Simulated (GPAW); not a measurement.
# BaO (Fm-3m) in GPAW: single point with PBE

Aim: the single point of BaO with PBE.

Program: GPAW 26.7.0. These are calculated values, not measurements. Logs are shortened: lines on timing, memory, paths and dates and some standing lists are left out, and cuts for length are marked. The log counts tension as positive stress, the text compression.

## Step 1: Starting point

Symmetry: Fm-3m, No. 225, cubic system. Conventional cell: a = 5.500 Å, b = 5.500 Å, c = 5.500 Å, α = 90.00°, β = 90.00°, γ = 90.00°. Ba (site symmetry m-3m) has 6 O at 2.75 Å as nearest neighbours. O (site symmetry m-3m) is surrounded by 6 Ba at 2.75 Å.

## Step 2: Single point, PBE

Input file run.py:

```python
from ase import Atoms
from ase.dft.bandgap import bandgap
from ase.io import write
from ase.units import GPa
from gpaw import GPAW, PW

atoms = Atoms(['Ba', 'O'],
              cell=[[0.0, 2.75, 2.75],
                    [2.75, 0.0, 2.75],
                    [2.75, 2.75, 0.0]],
              scaled_positions=[[0.0, 0.0, 0.0],
                                [0.5, 0.5, 0.5]],
              pbc=True)

calc = GPAW(mode=PW(600),
            xc='PBE',
            kpts={'size': (7, 7, 7), 'gamma': True},
            occupations={'name': 'fermi-dirac', 'width': 0.05},
            nbands=16,
            maxiter=120,
            txt='gpaw.txt')
atoms.calc = calc
energy = atoms.get_potential_energy()
forces = atoms.get_forces()
stress = atoms.get_stress()
calc.write('gs.gpw')
write('result.traj', atoms)
print(f'Energy: {energy:.6f} eV')
print('Forces (eV/A):')
print(forces.round(4))
print('Stress (GPa):', (stress / GPa).round(3))
print('Fermi level:', round(calc.get_fermi_level(), 4), 'eV')
print(f'Gap: {bandgap(calc)[0]:.4f} eV, direct: {bandgap(calc, direct=True)[0]:.4f} eV')
```

Potentials or basis: GPAW PAW data sets (gpaw-data 1.2.1), pw.

Launch:

```sh
> OMP_NUM_THREADS=1 python run.py
```

gpaw.txt:

```text
__  _  _
 | _ |_)|_||  |
 |__||  | ||/\| - 26.7.0

Input parameters:
  mode=PW(ecut=600.0),
  kpts=MonkhorstPack(size=(7, 7, 7), gamma=True),
  maxiter=120,
  nbands=16,
  occupations=Occupations(name='fermi-dirac', width=0.05),
  xc=XC(name='PBE')

Diagonalizing LCAO Hamiltonian
Converting LCAO to pw mode

                O

       Ba

Atoms  # Å, Bohr magnetons
|   | symbol |        x |        y |        z |    initial magnetic moments |
|---|--------|----------|----------|----------|-----------------------------|
| 0 |     Ba | 0.000000 | 0.000000 | 0.000000 | ( 0.0000,  0.0000,  0.0000) |
| 1 |      O | 2.750000 | 2.750000 | 2.750000 | ( 0.0000,  0.0000,  0.0000) |

Unit cell  # Å
| periodic |        x |        y |        z |  lengths |    angles |
|----------|----------|----------|----------|----------|-----------|
|      yes | 0.000000 | 2.750000 | 2.750000 | 3.889087 | 60.000000 |
|      yes | 2.750000 | 0.000000 | 2.750000 | 3.889087 | 60.000000 |
|      yes | 2.750000 | 2.750000 | 0.000000 | 3.889087 | 60.000000 |

Number of symmetries: 48
Symmetry operations  # r_c * U_cc + t_c -> r_c
|    | kind |            matrix            |
|----|------|------------------------------|
|  0 |  σ   |  1, 0, 0,  1, 0,-1,  1,-1, 0 |
|  1 |  C2  |  1, 0, 0,  1,-1, 0,  1, 0,-1 |
|  2 |  E   |  1, 0, 0,  0, 1, 0,  0, 0, 1 |
|  3 |  σ   |  1, 0, 0,  0, 0, 1,  0, 1, 0 |
|  4 |  C4  |  1, 0,-1,  1, 0, 0,  1,-1, 0 |
|  5 |  S6  |  1, 0,-1,  1,-1, 0,  1, 0, 0 |
|  6 |  σ   |  1, 0,-1,  0, 1,-1,  0, 0,-1 |
|  7 |  C3  |  1, 0,-1,  0, 0,-1,  0, 1,-1 |
|  8 |  S6  |  1,-1, 0,  1, 0, 0,  1, 0,-1 |
|  9 |  C4  |  1,-1, 0,  1, 0,-1,  1, 0, 0 |
| 10 |  C3  |  1,-1, 0,  0,-1, 1,  0,-1, 0 |
| 11 |  σ   |  1,-1, 0,  0,-1, 0,  0,-1, 1 |
| 12 |  σ   |  0, 1, 0,  1, 0, 0,  0, 0, 1 |
| 13 |  C4  |  0, 1, 0,  0, 1,-1, -1, 1, 0 |
| 14 |  C3  |  0, 1, 0,  0, 0, 1,  1, 0, 0 |
| 15 |  S6  |  0, 1, 0, -1, 1, 0,  0, 1,-1 |
| 16 |  C2  |  0, 1,-1,  1, 0,-1,  0, 0,-1 |
| 17 |  σ   |  0, 1,-1,  0, 1, 0, -1, 1, 0 |
| 18 |  S4  |  0, 1,-1,  0, 0,-1,  1, 0,-1 |
| 19 |  C4  |  0, 1,-1, -1, 1, 0,  0, 1, 0 |
| 20 |  C3  |  0, 0, 1,  1, 0, 0,  0, 1, 0 |
| 21 |  σ   |  0, 0, 1,  0, 1, 0,  1, 0, 0 |
| 22 |  S6  |  0, 0, 1,  0,-1, 1, -1, 0, 1 |
| 23 |  C4  |  0, 0, 1, -1, 0, 1,  0,-1, 1 |
| 24 |  S4  |  0, 0,-1,  1, 0,-1,  0, 1,-1 |
| 25 |  C3  |  0, 0,-1,  0, 1,-1,  1, 0,-1 |
| 26 |  C2  |  0, 0,-1,  0,-1, 0, -1, 0, 0 |
| 27 |  S6  |  0, 0,-1, -1, 0, 0,  0,-1, 0 |
| 28 |  S4  |  0,-1, 1,  1,-1, 0,  0,-1, 0 |
| 29 |  C4  |  0,-1, 1,  0, 0, 1, -1, 0, 1 |
| 30 |  C2  |  0,-1, 1,  0,-1, 0,  1,-1, 0 |
| 31 |  σ   |  0,-1, 1, -1, 0, 1,  0, 0, 1 |
| 32 |  C3  |  0,-1, 0,  1,-1, 0,  0,-1, 1 |
| 33 |  S6  |  0,-1, 0,  0, 0,-1, -1, 0, 0 |
| 34 |  S4  |  0,-1, 0,  0,-1, 1,  1,-1, 0 |
| 35 |  C2  |  0,-1, 0, -1, 0, 0,  0, 0,-1 |
| 36 |  C2  | -1, 1, 0,  0, 1, 0,  0, 1,-1 |
| 37 |  S6  | -1, 1, 0,  0, 1,-1,  0, 1, 0 |
| 38 |  S4  | -1, 1, 0, -1, 0, 1, -1, 0, 0 |
| 39 |  C3  | -1, 1, 0, -1, 0, 0, -1, 0, 1 |
| 40 |  S6  | -1, 0, 1,  0, 0, 1,  0,-1, 1 |
| 41 |  C2  | -1, 0, 1,  0,-1, 1,  0, 0, 1 |
| 42 |  C3  | -1, 0, 1, -1, 1, 0, -1, 0, 0 |
[... 66 lines left out ...]
    projectors
    | kind |    occ | energy [eV] | rcut [Å] |
    |------|--------|-------------|----------|
    |   5s |  2.000 |     -33.644 |    1.164 |
    |   6s |  2.000 |      -3.229 |    1.164 |
    |   5p |  6.000 |     -18.744 |    1.164 |
    |    p |        |       0.000 |    1.164 |
    |    d |        |       0.000 |    1.164 |
    |    d |        |      27.211 |    1.164 |

    Using partial waves for Ba as LCAO basis

  O:
    name:    Oxygen
    Z:       8.0
    valence: 6
    core:    2
    charge:  0.0  # [|e|]
    compensation charges:
      type: gauss
      rc: 0.21  # [Å]
      lmax: 2
    cutoffs:
      filter: 1.17  # [Å]
      core: 0.83  # [Å]
    projectors
    | kind |    occ | energy [eV] | rcut [Å] |
    |------|--------|-------------|----------|
    |   2s |  2.000 |     -23.961 |    0.688 |
    |   2p |  4.000 |      -9.029 |    0.598 |
    |    s |        |       3.251 |    0.688 |
    |    p |        |      18.182 |    0.598 |
    |    d |        |       0.000 |    0.619 |

    Using partial waves for O as LCAO basis

Reference energy: -223318.694812  # eV

eigensolver:
  PPCG
  Converge bands: occupied
  niter=2

density mixing:
  MSR1-Mixer
  Pratt-step length: 0.05
  Maximum mixing coefficient: 0.75
  Old densities: 10
  SVD Regularization: 0.005
  Good broyden scale: 1.0
  Trust region scale: 1.0
  Backstep threshold: 4.0
  History deletion threshold: 6.0
  Fourier metric: weight=20.0, sigma=0.015

occupation numbers:
  Fermi-Dirac:
    width: 0.0500  # eV

poisson solver:
  ecut: 4800.0  # eV

xc functional:
  name: PBE with 2 nearest neighbor stencil

convergence criteria:
- Maximum [total energy] change in last 3 cyles: 0.0005 eV / valence electron
- Maximum integral of absolute [dens]ity change: 0.0001 electrons / valence electron
- Maximum integral of absolute [eigenst]ate change: 4e-08 eV^2 / valence electron
maximum number of iterations: 120

SCF iterations
|iter     | |      energy | eigst |  dens |
|---------|-|-------------|-------|-------|
|iter:   1| |  -13.750328 | +0.30 |       |
|iter:   2| |  -13.174370 | -2.01 | -0.89 |
|iter:   3| |  -11.950505 | -1.32 | -0.95 |
|iter:   4| |  -11.912165 | -2.35 | -1.39 |
|iter:   5| |  -11.914227 | -3.11 | -1.62 |
|iter:   6| |  -11.913294c| -4.22 | -2.37 |
|iter:   7| |  -11.913484c| -4.68 | -2.78 |
|iter:   8| |  -11.913483c| -6.47 | -3.44 |
|iter:   9| |  -11.913484c| -7.28 | -4.08c|
|iter:  10| |  -11.913484c| -7.90c| -4.86c|

Converged in 10 steps
Energy contributions relative to reference atoms: (reference = -223318.694812)

Energy contributions:
  Kinetic:          16.066698
  Coulomb:         -13.161378
  Zero:              0.096915
  External:          0.000000
  Xc:              -14.915719
  Entropy:          -0.000000
  Spinorbit:         0.000000
  ----------------------------
  Free energy:     -11.913484
  Extrapolated:    -11.913484

dipole moment: (-33.283468, -33.283468, -33.283468)  # |e|*Ang

Fermi level: 8.343
Eigenvalues  # (at kpt = [0.000, 0.000, 0.000])
| band index |      eig [eV] | occ [0-2] |
|------------|---------------|-----------|
|          0 |       -18.489 |     2.000 |
|          1 |        -7.671 |     2.000 |
|          2 |        -2.991 |     2.000 |
|          3 |        -2.991 |     2.000 |
|          4 |        -2.991 |     2.000 |
|          5 |         6.953 |     2.000 |
[... 8 lines left out ...]
|         14 |        17.079 |     0.000 |
|         15 |        26.002 |     0.000 |

Gap: 2.064 eV
Transition (v -> c):
  (s=0, k=15, n=7, [0.43, 0.43, -0.14]) -> (s=0, k=16, n=8, [0.43, 0.43, 0.00])
Direct/indirect transitions are different
Direct gap: 2.241 eV
Transition at: (s=0, k=16, n=7, [0.43, 0.43, 0.00])

Forces  # eV/Ang
|        x |        y |        z |
|----------|----------|----------|
| -0.00000 | -0.00000 | -0.00000 |  # Ba   0
| -0.00000 | -0.00000 |  0.00000 |  # O    1

Stress tensor  # eV/Ang^3
|         x |         y |         z |
|-----------|-----------|-----------|
| -0.013066 |  0.000000 |  0.000000 |
|  0.000000 | -0.013066 | -0.000000 |
|  0.000000 | -0.000000 | -0.013066 |

# Writing to gs.gpw (mode='')
```

stdout:

```text
Energy: -11.913484 eV
Forces (eV/A):
[[-0. -0. -0.]
 [-0. -0.  0.]]
Stress (GPa): [-2.093 -2.093 -2.093 -0.     0.     0.   ]
Fermi level: 8.3432 eV
Gap: 2.0636 eV, direct: 2.2408 eV
```

Wall time 13 s (1 thread of AMD EPYC 7R43 (Zen 3), shared host); peak memory 0.15 GiB.

What came out:

```
Free energy            : -11.9135 eV
Pressure               : 2.1 GPa
Band gap on the k mesh : 2.06 eV, indirect (least direct gap 2.24 eV)
```

Levels at points of the mesh, in eV from the valence-band top:
```tsv
k point	band 5	band 6	band 7	band 8	band 9	band 10	band 11	band 12
(0.00, 0.00, 0.00)	-10.32	-0.38	-0.38	-0.38	3.71	4.74	4.74	4.74
```

Caveat: the cutoff is short for stress and forces, so pressures can be off by a GPa or more; spin-orbit coupling is left out, which moves the levels of the heavy elements; an odd mesh through Γ misses points on the zone boundary, where band edges often lie.
